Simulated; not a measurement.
Input and command of a calculation (plane waves; scalar-relativistic PAW potentials unless the input names others):

```yaml
crystal:
  lattice:
    - [-1.5621238392, 1.4838299189, 1.5236656056]
    - [1.6146682693, -1.6218722349, 1.7142523518]
    - [1.5544707155, 1.6142191112, -1.6617079217]
  atoms:
    - { symbol: W, position: [0.0, 0.0, 0.0] }
basis:
  ecutwfc: "80 eV"
kpoints:
  mp_grid: { grid: [16, 16, 16] }
hamiltonian:
  xc: r2scan
scf:
  occupations: { method: gaussian, width: 0.15 }
  max_iter: 75
output:
  forces: true
  eigenvalues: true
  stress: true
```

```bash
dft run input.yaml --threads 2 --pin off --max-ram 5120MiB --backend cpu --events-out ev --progress --plain --runs-dir out
```

Abridged log:
```
Pseudopotentials: kind: paw
Pseudopotential: W, paw, valence charge 14, recommended cutoff 500 eV (meta_gga)
Functional definition: r2SCAN
Crystal: 1 atom, lattice volume = 15.861 Å³
Basis set: ecut = 80 eV, 19 PW (Γ), exchange–correlation on 32×36×36 points (64 copies of the dense FFT grid, shifted against one another)
Bands: 11, of which v1, the nominal top of the filled ones, is band 7 counted from 1 (6 counted from 0)
Symmetry: 2 space group operations
Space group: P-1 (ITA 2), of the structure as read, at distance tolerance 2.5e-5 Å
k-points: 2052 of 4096
Initial density: superposition of atomic densities (neutral atoms: chi_scale 0, normalization atom), corrected by the library's trained network
Initial wavefunctions: pseudopotential atomic-orbital guess
Functional: x = r2scan, c = r2scan; τ floored in thin density (d = 2e-4 eV/Å³)
SCF iter   1: F=—  HF=-10288.667838 eV  |F-HF|=—  |Δ(HF+E_count)|=         —  Δρ=6.07e-1  dr2=4.92e1  dr2_τ=1.64e1  ethr=1.77e-3  ⟨swp⟩=1.0  Hψ=52873  notcnv=0
SCF iter   2: F=—  HF=-10259.980768 eV  |F-HF|=—  |Δ(HF+E_count)|=    2.87e1  Δρ=2.82e-1  dr2=9.29e0  dr2_τ=1.21e-1  ethr=1.77e-3  ⟨swp⟩=2.0  Hψ=61488  notcnv=0  defer=65
SCF iter   3: F=—  HF=-10254.516941 eV  |F-HF|=—  |Δ(HF+E_count)|=    5.46e0  Δρ=2.88e-2  dr2=6.24e-2  dr2_τ=2.58e-3  ethr=1.77e-3  ⟨swp⟩=2.8  Hψ=53336  notcnv=0  defer=72
SCF iter   4: F=—  HF=-10254.570357 eV  |F-HF|=—  |Δ(HF+E_count)|=   5.34e-2  Δρ=4.68e-3  dr2=3.58e-3  dr2_τ=1.53e-4  ethr=4.46e-4  ⟨swp⟩=1.5  Hψ=33356  notcnv=0  defer=56
SCF iter   5: F=—  HF=-10254.569853 eV  |F-HF|=—  |Δ(HF+E_count)|=   5.04e-4  Δρ=6.61e-4  dr2=5.93e-5  dr2_τ=3.38e-6  ethr=2.56e-5  ⟨swp⟩=1.3  Hψ=26892  notcnv=0  defer=56
SCF iter   6: F=—  HF=-10254.569850 eV  |F-HF|=—  |Δ(HF+E_count)|=   2.51e-6  Δρ=7.37e-5  dr2=2.99e-7  dr2_τ=2.29e-8  ethr=4.24e-7  ⟨swp⟩=2.2  Hψ=33480  notcnv=0  defer=57
SCF iter   7: F=-10254.569851 eV  HF=-10254.569851 eV  |F-HF|=9.09e-10  |Δ(HF+E_count)|=   5.87e-7  Δρ=1.03e-5  dr2=1.45e-8  dr2_τ=7.70e-10  ethr=7.14e-10  ⟨swp⟩=4.7  Hψ=90774  notcnv=0
SCF 1 converged in 7 iterations: F = -10254.569851 eV  dr2 = 1.45e-8
SCF converged after 7 iterations
Free energy (F): -10254.569851 eV
Harris-Foulkes:  -10254.569851 eV  (|F-HF|=9.09e-10)
Internal energy: -10254.562345 eV  (E = F + TS)
E sigma→0 (E₀):  -10254.566098 eV
Entropy (-TS):   -0.007506 eV (-7.506 meV/atom)
Fermi energy:    28.357188 eV
--- Forces (eV/Å), atoms counted from 1 ---
  atom   1  W      0.00000000     0.00000000     0.00000000
--- Stress (GPa, compression-positive) ---
      -35.659364      -4.354069      19.586328
       -4.354069     -32.959135     -53.073146
       19.586328     -53.073147     -34.187512
  P = ⅓ Tr σ = -34.2687 GPa (-342.687 kbar)
```

**Question.** Find the fault.

**Answer.** The fault is a cutoff far too low (basis.ecutwfc: 500 → "80 eV", the first being the value of the sound run). Setting it back cures it. The log, from which this was withheld above, says: «Warning: basis.ecutwfc = 80 eV is below the records' recommended 500 eV, and the density's cutoff is lower with it unless basis.ecutrho_ratio is high enough to keep the records' density cutoff: compare with a run at a higher cutoff» The run converged all the same, with an energy at zero smearing 142.7 eV/atom above the reference's, pressure -34.27 GPa, largest force 0.000 eV/Å, no gap on the mesh, so convergence alone doesn't show that an input is right. A reference run from the same start on usual settings converged with pressure 2.65 GPa, largest force 0.000 eV/Å, no gap on the mesh.

Time: 3.4 s on 2 threads of Intel(R) Xeon(R) Platinum 8488C (Sapphire Rapids), on a shared host, peak memory 0.52 GiB.